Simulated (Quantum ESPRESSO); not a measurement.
# YCu: equation of state with PBE

The system is YCu.

```xyz
2
Lattice="3.4581 0.0000 0.0000 0.0000 3.4581 0.0000 0.0000 0.0000 3.4581" Properties=species:S:1:pos:R:3 pbc="T T T"
Y     0.0000    0.0000    0.0000
Cu    1.7291    1.7291    1.7291
```

The cell comes from a database or a generator and needn't be the stable form of this composition.

```
Program             : Quantum ESPRESSO 7.5
Task                : equation of state
Functional          : PBE
Potentials or basis : SSSP 1.3 efficiency PBE
Cutoff              : 748 eV
Density cutoff      : 5987 eV
k mesh              : 8 × 8 × 8
Occupations         : fermi-dirac, width 0.05 eV
Spin                : no spin polarisation
```

```
Equilibrium volume                      : 21.07 Å³/atom
Bulk modulus                            : 70 GPa
Pressure derivative of the bulk modulus : 4.0
```

Energy against volume, from the lowest point:
| volume (Å³/atom) | energy (meV/atom) |
| --- | --- |
| 19.436 | 31.66 |
| 19.850 | 17.08 |
| 20.264 | 7.24 |
| 20.677 | 1.68 |
| 21.091 | 0.00 |
| 21.504 | 1.84 |
| 21.918 | 6.88 |

All runs of the series together: 2.4 min on 1 thread of Arm Neoverse V2, on a shared host.
